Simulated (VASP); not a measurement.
# Response to an epitaxial strain: which cutoff ENCUT (eV) is enough?

VASP 6.6.1, response to an epitaxial strain with PBE. Wanted: D ln c / d ln a, c relaxed at each in-plane lattice within 0.03 d ln c / d ln a; biaxial modulus within 3 %.

How a row was found: one setting at a time is tightened, the rest of the input stays as it is, and the loosest value from which all tighter runs agree with the tightest within half of the tolerance is taken.

| Material | D ln c / d ln a, c relaxed at each in-plane lattice: cutoff ENCUT (eV) | Biaxial modulus: cutoff ENCUT (eV) |
|---|---|---|
| CsI (Pm-3m) | 250 | 250 |
| BeS (F-43m) | 300 | 300 |
| MgS (P6_3mc) | 300 | 300 |
| KCl (Fm-3m) | 350 | 350 |
| KMgF₃ (Pm-3m) | 500 | 500 |
| KZnF₃ (Pm-3m) | 500 | 550 |
| LiH (Fm-3m) | 550 | 700 |
| BaTiO₃ (P4mm) | 600 | 600 |

Cost: 8 timed runs behind this (PBE relaxation; inputs of 2 to 8 atoms) needed 28 min to 3.6 h of wall time each (median 49 min), on 4 MPI ranks of various AMD EPYC and Intel Xeon processors. The hosts were shared with other jobs, which can slow a run.
